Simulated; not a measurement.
MnBr2:

```xyz
3
Lattice="3.8200 0.0000 0.0000 -1.9100 3.3082 0.0000 0.0000 0.0000 6.1900" Properties=species:S:1:pos:R:3 pbc="T T T"
Br    1.9100    1.1027    4.6425
Br    0.0000    2.2055    1.5475
Mn    0.0000    0.0000    0.0000
```

Base run:

* Program: an electronic-structure code
* Functional: HSE06
* Potentials or basis: built-in PAW
* Cutoff: 420 eV
* Density cutoff: 1680 eV
* k mesh: 6 × 6 × 4
* Occupations: fermi-dirac, width 0.05 eV
* Spin: collinear spin, ferromagnetic start
* Starting moments: [0.0, 0.0, 4.0] μB

Its results: band gap on the k mesh 3.91 eV, indirect (least direct gap 4.04 eV); net moment 5.00 μB per cell; site moments Br +0.08; Mn +4.57 μB; largest force 0.239 eV/Å.

Question: The run is repeated on the same cell with these changes: functional from HSE06 to PBE0. What comes out?

Answer: Band gap on the k mesh 4.66 eV, indirect (least direct gap 4.79 eV); net moment 5.00 μB per cell; site moments Br +0.08; Mn +4.57 μB; largest force 0.234 eV/Å.

Caveats: the magnetic or orbital state may not be the lowest; the cell's inner coordinates are idealised or old, which leaves forces on the atoms; the PAW data sets come from PBE, with cores solved anew for the run's functional, which leaves a small shift of forces and pressure.

Not every run made on this cell is shown here.

Wall times with 3 atoms in the input: PBE0 band structure, 86 s; HSE06 band structure, 1.8 min. They ran on one NVIDIA H100 GPU, with 2 threads of AMD EPYC 7R13 (Zen 3). This isn't a like-for-like benchmark. The hosts were shared, so the times are rough. The program was a development build.
